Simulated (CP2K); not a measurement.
# InAs in CP2K: the effect of pseudo set

Crystal: InAs.

```
In As
1.0
     4.31140    0.00000    0.00000
    -2.15570    3.73378    0.00000
     0.00000    0.00000    7.08879
In As
2 2
Direct
  0.33333 0.66667 0.00059
  0.66667 0.33333 0.50059
  0.33333 0.66667 0.37491
  0.66667 0.33333 0.87491
```

Measurements of this composition are mostly on another form, of space group No. 216.

Alike in all runs:

```yaml
Program: CP2K 2026.2
Task: single point
Functional: PBE
Density_cutoff: 6123 eV
k_mesh: 7 × 7 × 4
Occupations: fermi-dirac, width 0.05 eV
Spin: no spin polarisation
```

| pseudo set | pressure (GPa) |
| --- | --- |
| PBE | 2.6 |
| PADE | ? |
| BLYP | 2.2 |
| SCAN | 2.1 |
| PBE0 | 3.1 |

Task: What does the run with pseudo set PADE give?

Result: Pressure 0.9 GPa.

Caveats: the basis of atomic orbitals isn't converged, which shifts pressures, moduli and gaps; the potentials were made for another functional, which shifts forces and pressure (some runs).

Time and hardware: 5 timed runs behind this (PBE single point; inputs of 4 atoms) took 52 s of wall time each, on one thread of Arm Neoverse V2. Launch command: `OMP_NUM_THREADS=1 cp2k.psmp -i inas_scf.inp -o inas_scf.out`. The hosts were shared, so the times are rough.
